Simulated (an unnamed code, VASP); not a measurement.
# LaCu5: VASP beside the unnamed code

Aim: how closely do two programs agree when they are given the same cell, functional and k mesh? The structure shown comes from an earlier run, which isn't shown and may have moved the atoms alone.

Main program and level: unnamed code; plane waves, with VASP 6.6.1 beside it; PBEsol.

### Step 1. The starting structure

Symmetry: P6/mmm, No. 191, hexagonal system. The conventional cell has a = 5.109 Å, b = 5.109 Å, c = 4.018 Å, α = 90.00°, β = 90.00°, γ = 120.00°. La has 18 Cu at 2.95 to 3.25 Å nearest. Cu has 8 Cu at 2.49 to 2.55 Å and 4 La at 3.25 Å nearest. Nearest to Cu lie 9 Cu at 2.49 to 2.95 Å and 3 La at 2.95 Å. Farther neighbours are not listed.

Coordinates:

```cif
data_structure
_symmetry_space_group_name_H-M 'P6/mmm'
_symmetry_Int_Tables_number 191
_cell_length_a 5.1087
_cell_length_b 5.1087
_cell_length_c 4.0179
_cell_angle_alpha 90.000
_cell_angle_beta 90.000
_cell_angle_gamma 120.000
_cell_volume 90.81
loop_
_atom_site_label
_atom_site_type_symbol
_atom_site_symmetry_multiplicity
_atom_site_Wyckoff_symbol
_atom_site_fract_x
_atom_site_fract_y
_atom_site_fract_z
_atom_site_occupancy
La1 La 1 a 0.00000 0.00000 0.00000 1
Cu1 Cu 3 g 0.00000 0.50000 0.50000 1
Cu2 Cu 2 c 0.33333 0.66667 0.00000 1
```

### Step 2. The unnamed code: elastic constants, PBEsol

The unnamed code runs on its default PAW (the set named soft_2) files.

Elastic constants are differences of stresses under small strains, so they test the stress and the mesh.

input.yaml

```yaml
crystal:
  lattice:
    - [5.1086862286, 0.0, 0.0]
    - [-2.5543431143, 4.4242520539, 0.0]
    - [0.0, 0.0, 4.0179467538]
  atoms:
    - { symbol: La, position: [0.0, 0.0, 0.0] }
    - { symbol: Cu, position: [0.0, 0.5, 0.5] }
    - { symbol: Cu, position: [0.3333333333, 0.6666666667, 0.0] }
    - { symbol: Cu, position: [0.6666666667, 0.3333333333, 0.0] }
    - { symbol: Cu, position: [0.5, 0.0, 0.5] }
    - { symbol: Cu, position: [0.5, 0.5, 0.5] }
kpoints:
  mp_grid: { grid: [4, 4, 4] }
hamiltonian:
  xc: pbesol
scf:
  occupations: { method: methfessel_paxton, width: 0.25 }
output:
  forces: true
  stress: true
  eigenvalues: true
elastic:
  mode: relaxed_ion
  stencil: two_point
  amplitude: 0.01
```

Command:

```
$ dft run input.yaml --threads 4 --pin off --max-ram 16384MiB --backend cpu --events-out ev --progress --plain --runs-dir out
```

Numbers of over 12 decimals in the logs are rounded to 6 here.

The log of the run:

```text
Engine: dft, aarch64-unknown-linux-gnu
Pseudopotentials: kind: paw
Pseudopotential: La, paw, valence charge 11, recommended cutoff 420 eV (normal), La.paw
Pseudopotential: Cu, paw, valence charge 19, recommended cutoff 420 eV (normal), Cu.paw
Functional definition: PBEsol
  exchange = pbesol_x
  correlation = pbesol_c
Crystal: 6 atoms, lattice volume = 90.814 Å³
Basis set: ecut = 420 eV, 1783 PW (Γ), exchange–correlation on 72×72×60 points (8 copies of the dense FFT grid, shifted against one another)
Bands: 64, of which v1, the nominal top of the filled ones, is band 53 counted from 1 (52 counted from 0)
Symmetry: 24 space group operations
Space group: P6/mmm (ITA 191), of the structure as read, at distance tolerance 4.5e-5 Å
k-points: 12 of 64
Non-local potential: La, projectors of the file, l = 0: 3, l = 1: 2, l = 2: 2, l = 3: 3
Non-local potential: Cu, projectors of the file, l = 0: 3, l = 1: 2, l = 2: 3, l = 3: 1
PAW form: soft (Blöchl's): semilocal exchange-correlation on the pseudo side does not see the compensation charge
PAW frozen core: La, regenerated for the run's functional, and the local potential with it (the file was generated under x = pbe(κ = 0.804, μ = 0.219515), c = pbe(β = 0.066725))
PAW frozen core: Cu, regenerated for the run's functional, and the local potential with it (the file was generated under x = pbe(κ = 0.804, μ = 0.219515), c = pbe(β = 0.066725))
PAW one-centre angular grid: La, 590 points (default); XC on 64 Gauss nodes
PAW one-centre angular grid: Cu, 590 points (default); XC on 64 Gauss nodes
Initial density: superposition of atomic densities (neutral atoms: chi_scale 0, normalization atom), corrected by the library's trained network
Initial wavefunctions: pseudopotential atomic-orbital guess
Functional: x = pbesol(κ = 0.804, μ = 0.123457), c = pbesol(β = 0.046)
SCF iter   1: F=—  HF=-39105.977411 eV  |F-HF|=—  |Δ(HF+E_count)|=         —  Δρ=1.78e-2  dr2=1.61e-1  ethr=1.77e-3  ⟨swp⟩=3.9  Hψ=2249  notcnv=0
preconditioner: auto → Kerker (q_TF=auto, 2.800 Å⁻¹)  [metal: Δε(μ)=0.117 eV  Ē_g=6.417 eV  σ=0.250 eV  W_gap=0.35  n_scr=26 (ndim 8)  ℏωp=31.2 eV  f_vac=0.000  D(μ)=3.82/eV (n_scr^D=26)]
SCF iter   2: F=—  HF=-39105.945480 eV  |F-HF|=—  |Δ(HF+E_count)|=   3.19e-2  S|Δr|=    0.00e0  Δρ=1.56e-3  dr2=3.35e-3  ethr=1.52e-4  ⟨swp⟩=2.0  Hψ=1510  notcnv=0
SCF iter   3: F=—  HF=-39105.943596 eV  |F-HF|=—  |Δ(HF+E_count)|=   1.88e-3  S|Δr|=    0.00e0  Δρ=1.92e-3  dr2=2.89e-3  ethr=3.16e-6  ⟨swp⟩=2.0  Hψ=1375  notcnv=0
SCF iter   4: F=—  HF=-39105.942740 eV  |F-HF|=—  |Δ(HF+E_count)|=   8.56e-4  S|Δr|=    0.00e0  Δρ=5.33e-4  dr2=3.39e-4  ethr=2.73e-6  ⟨swp⟩=2.0  Hψ=974  notcnv=0
SCF iter   5: F=—  HF=-39105.942671 eV  |F-HF|=—  |Δ(HF+E_count)|=   6.92e-5  S|Δr|=    0.00e0  Δρ=1.51e-4  dr2=3.62e-5  ethr=3.20e-7  ⟨swp⟩=2.0  Hψ=1175  notcnv=0
SCF iter   6: F=—  HF=-39105.942640 eV  |F-HF|=—  |Δ(HF+E_count)|=   3.12e-5  S|Δr|=    0.00e0  Δρ=1.08e-4  dr2=7.54e-6  ethr=3.41e-8  ⟨swp⟩=2.0  Hψ=1366  notcnv=0
SCF iter   7: F=—  HF=-39105.942645 eV  |F-HF|=—  |Δ(HF+E_count)|=   4.77e-6  S|Δr|=    0.00e0  Δρ=1.80e-5  dr2=3.90e-7  ethr=7.11e-9  ⟨swp⟩=2.0  Hψ=1125  notcnv=0
SCF iter   8: F=—  HF=-39105.942645 eV  |F-HF|=—  |Δ(HF+E_count)|=  7.28e-11  S|Δr|=    0.00e0  Δρ=4.67e-6  dr2=2.02e-8  ethr=3.68e-10  ⟨swp⟩=2.1  Hψ=1149  notcnv=0
SCF iter   9: F=—  HF=-39105.942645 eV  |F-HF|=—  |Δ(HF+E_count)|=  3.27e-10  S|Δr|=    0.00e0  Δρ=1.09e-6  dr2=1.50e-9  ethr=1.91e-11  ⟨swp⟩=2.0  Hψ=1278  notcnv=0
SCF iter  10: F=—  HF=-39105.942645 eV  |F-HF|=—  |Δ(HF+E_count)|=  5.82e-11  S|Δr|=    0.00e0  Δρ=3.57e-7  dr2=1.42e-10  ethr=1.41e-12  ⟨swp⟩=2.0  Hψ=1070  notcnv=0
[...]
SCF 1 converged in 15 iterations: F = -39105.942645 eV  dr2 = 2.78e-15
  greatest PAW one-centre occupation: 1.000 electrons in one spin orbital (limit 2), on the Cu atom at site 5 (counted from 0), in its partial waves of l = 0
[...]
SCF iter   5: F=—  HF=-39105.941582 eV  |F-HF|=—  |Δ(HF+E_count)|=  1.38e-10  S|Δr|=    0.00e0  Δρ=1.67e-7  dr2=3.95e-11  ethr=7.35e-13 (applied; sched 1.00e-12)  ⟨swp⟩=2.0  Hψ=2089  notcnv=0
SCF iter   6: F=—  HF=-39105.941582 eV  |F-HF|=—  |Δ(HF+E_count)|=    0.00e0  S|Δr|=    0.00e0  Δρ=2.22e-8  dr2=7.62e-13  ethr=3.72e-14 (applied; sched 1.00e-12)  ⟨swp⟩=2.0  Hψ=2635  notcnv=0  defer=1
SCF iter   7: F=—  HF=-39105.941582 eV  |F-HF|=—  |Δ(HF+E_count)|=    0.00e0  S|Δr|=    0.00e0  Δρ=1.64e-8  dr2=1.64e-13  ethr=1.00e-12  ⟨swp⟩=5.3  Hψ=5795  notcnv=0
SCF iter   8: F=-39105.941582 eV  HF=-39105.941582 eV  |F-HF|=7.28e-12  |Δ(HF+E_count)|=    0.00e0  S|Δr|=    0.00e0  Δρ=1.16e-8  dr2=7.31e-14  ethr=1.00e-12  ⟨swp⟩=4.0  Hψ=5336  notcnv=0
SCF 18 converged in 8 iterations: F = -39105.941582 eV  dr2 = 7.31e-14
relax step   3: F+E_penalty+E_count = -39105.94158237 eV  Δ(F+E_penalty+E_count) = -5.656e-8 eV  max|allowed force component| = 1.092e-5 eV/Å  Δτ_max = 0.0001 Å  (8 SCF iters, accepted)
iter 1 solved again at ethr=1.00e-12 eV; its pass at ethr=3.10e-3 eV (dr2=6.20e-12 eV) is discarded
SCF iter   1: F=—  HF=-39105.941577 eV  |F-HF|=—  |Δ(HF+E_count)|=         —  Δρ=1.32e-7  dr2=6.36e-12  ethr=1.00e-12  ⟨swp⟩=2.8  Hψ=5994  notcnv=0
SCF iter   2: F=—  HF=-39105.941582 eV  |F-HF|=—  |Δ(HF+E_count)|=   5.67e-6  S|Δr|=    0.00e0  Δρ=6.40e-8  dr2=1.49e-12  ethr=6.00e-15 (applied; sched 1.00e-12)  ⟨swp⟩=3.3  Hψ=4135  notcnv=0
SCF iter   3: F=—  HF=-39105.941582 eV  |F-HF|=—  |Δ(HF+E_count)|=    0.00e0  S|Δr|=    0.00e0  Δρ=3.84e-8  dr2=4.79e-13  ethr=1.41e-15 (applied; sched 1.00e-12)  ⟨swp⟩=2.3  Hψ=2332  notcnv=0
SCF iter   4: F=—  HF=-39105.941582 eV  |F-HF|=—  |Δ(HF+E_count)|=    0.00e0  S|Δr|=    0.00e0  Δρ=2.91e-8  dr2=2.82e-13  ethr=4.52e-16 (applied; sched 1.00e-12)  ⟨swp⟩=1.0  Hψ=1536  notcnv=0
SCF iter   5: F=-39105.941582 eV  HF=-39105.941582 eV  |F-HF|=1.46e-11  |Δ(HF+E_count)|=  1.46e-11  S|Δr|=    0.00e0  Δρ=1.15e-8  dr2=5.00e-14  ethr=1.00e-12  ⟨swp⟩=2.9  Hψ=5328  notcnv=0
SCF 19 converged in 5 iterations: F = -39105.941582 eV  dr2 = 5.00e-14
SCF converged after 15 iterations
Stability not checked: this state was not tested for a lower state beside it, because cold or Methfessel-Paxton smearing, or corrected tetrahedra, fill the levels in a way that the test cannot read (fill_not_monotonic; see scf.lower_state_search)
Free energy (F): -39105.942645 eV
Harris-Foulkes:  -39105.942645 eV  (|F-HF|=0.00e0)
Internal energy: -39105.942933 eV  (E = F + TS)
E sigma→0 (E₀):  -39105.942717 eV
Entropy (-TS):   0.000289 eV (0.048 meV/atom)
Fermi energy:    15.441887 eV
--- Per-component energies (eV) ---
  E_band       = -1936.404721
  E_kinetic    = 1696.382240
  E_local      = -24742.671393  (includes V_loc(G=0)·N_el)
  E_nonlocal   = 2043.812937
  E_hartree    = 11044.688067
  E_xc         = -585.650655
  E_vxc        = -727.020602  (∫ρ·V_xc dr)
  E_paw        = -13451.658812  (= ΣΔE_a)
  E_vpaw       = -2296.285384  (= ΣTr[D̂ρ^β])
  E_aug_tail   = 0.001343  (compensation charges beyond the density's cutoff)
  E_ewald      = -15112.047181
  E_core_change = 1.200520  (= ΣΔE_core)
  E_smearing   = 0.000289  (= −TS)
  E_closure    = 0.000000  (closes the sum)
  Σ components = -39105.942645   (vs F -39105.942645, Δ=0.00e0)
--- Forces (eV/Å), atoms counted from 1 ---
  atom   1  La     0.00000000     0.00000000     0.00000000
  atom   2  Cu     0.00000000     0.00000000     0.00000000
  atom   3  Cu    -0.00000000     0.00000000     0.00000000
  atom   4  Cu     0.00000000    -0.00000000     0.00000000
  atom   5  Cu    -0.00000000     0.00000000     0.00000000
  atom   6  Cu     0.00000000     0.00000000     0.00000000
  max |Σ_I F_I| component: 9.25e-18 eV/Å
--- Stress (GPa, compression-positive) ---
        0.011265      -0.000000       0.000000
       -0.000000       0.011265       0.000000
        0.000000       0.000000       0.006468
  P = ⅓ Tr σ = 0.0097 GPa (0.097 kbar)
--- Band table (eV; the first three rows and the last of 12) ---
  k-point 0: bands = [... 49 lower, 13.7069, 14.4403, 15.2119, 15.2119, 15.9561, 16.1334, 16.7772, 16.7772, ... 7 higher]
  k-point 1: bands = [... 49 lower, 13.6404, 13.6588, 14.6155, 14.9708, 14.9708, 15.8363, 15.8363, 17.2535, ... 7 higher]
  k-point 2: bands = [... 49 lower, 13.6506, 13.6589, 14.4392, 14.4392, 15.0524, 15.1779, 15.1779, 17.3508, ... 7 higher]
  k-point 11: bands = [... 49 lower, 13.4210, 13.5768, 13.8551, 14.6646, 15.6292, 15.9822, 16.8993, 17.6239, ... 7 higher]
--- Elastic constants: 3 strain directions × 2 members + reference (group order 24) ---
  dense FFT box of the reference and of every strained cell: 36×36×30
  strains applied: 11, 33, 23; error gains: componentwise 1.00 (the most a stress slope's error grows in a printed constant), spectral 1.41 (1 for all six strains in a standard setting)
  C = ∂σ_k/∂η_j (tension-positive GPa; Voigt order 11 22 33 23 13 12):
       161.493     94.999     77.581      0.000      0.000     -0.000
        94.999    161.493     77.581      0.000      0.000     -0.000
        77.104     77.104    211.533      0.000      0.000      0.000
         0.000      0.000      0.000     37.420      0.000      0.000
         0.000      0.000      0.000      0.000     37.420      0.000
        -0.000      0.000     -0.000      0.000      0.000     33.247
  reference stress σ⁰ (GPa):     -0.011     -0.011     -0.006     -0.000     -0.000      0.000
  C* (energy form; C + prestress term) asymmetry max|C*_kj − C*_jk| = 4.720e-1 GPa — a small one proves nothing (zero by symmetry where the batch's group is 432, −43m or m−3m); a large one is finite-difference/SCF noise where every solve meets its electron count
  moduli (Voigt/Reuss/Hill, GPa): K = 114.88/114.25/114.56   G = 40.61/38.49/39.55   E = 106.40   ν = 0.345
  mechanically stable: yes (min eigenvalue of sym C = 33.25 GPa)
  the stresses are not corrected for the forces that the relaxations left standing (`elastic.f_tol`)
  strain η (Voigt 11):  stress-route row diagonal C_11 = 161.49 GPa, energy-path curvature d²(F+E_count+ΔE)/dδ²/Ω₀ = 161.37 GPa
         δ    σ_11 (GPa)             F (eV)   n_scf  n_hpsi   n_pw
    -1.000e-2      -1.7153      -39105.9378724       5   16972   1775   relax 3 steps, max|allowed force component| 2.22e-5 eV/Å
     1.000e-2       1.5145      -39105.9383232       5   16961   1814   relax 3 steps, max|allowed force component| 1.91e-6 eV/Å
  strain η (Voigt 33):  stress-route row diagonal C_33 = 211.53 GPa, energy-path curvature d²(F+E_count+ΔE)/dδ²/Ω₀ = 211.87 GPa
         δ    σ_33 (GPa)             F (eV)   n_scf  n_hpsi   n_pw
    -1.000e-2      -2.1536      -39105.9365478      13   18778   1783   relax 0 steps, max|allowed force component| 3.62e-17 eV/Å
     1.000e-2       2.0770      -39105.9367437      11   15952   1804   relax 0 steps, max|allowed force component| 3.43e-17 eV/Å
  strain η (Voigt 23):  stress-route row diagonal C_44 = 37.42 GPa, energy-path curvature d²(F+E_count+ΔE)/dδ²/Ω₀ = 37.49 GPa
         δ    σ_23 (GPa)             F (eV)   n_scf  n_hpsi   n_pw
    -1.000e-2      -0.3742      -39105.9415824       5   19756   1787   relax 3 steps, max|allowed force component| 1.09e-5 eV/Å
     1.000e-2       0.3742      -39105.9415824       5   19805   1787   relax 3 steps, max|allowed force component| 1.09e-5 eV/Å
```

Run time: 35 s. Hardware: 4 threads of Arm Neoverse V2, shared host; peak memory 0.55 GiB.

Reading the cycles: dr2 is the Hartree energy of the density residual (eV), the measure of convergence; HF is the Harris–Foulkes estimate of the energy, which meets the free energy F at convergence.

[end of part 1 of 2]

[Lines on the potential files, build, host, timing and source positions are cut from VASP's logs without a mark.]

[Logs are printed without paths, hosts, clocks, repeated set-up lines and the standing remarks that a program may print on its own settings, such as how far it seeks lower states.]

[Hosts, paths, dates, database ids (printed as entryN), source tags and the programs' standing remarks are cut or masked in the printed files.]

[VASP runs that did not converge can be left out without a line of their own.]
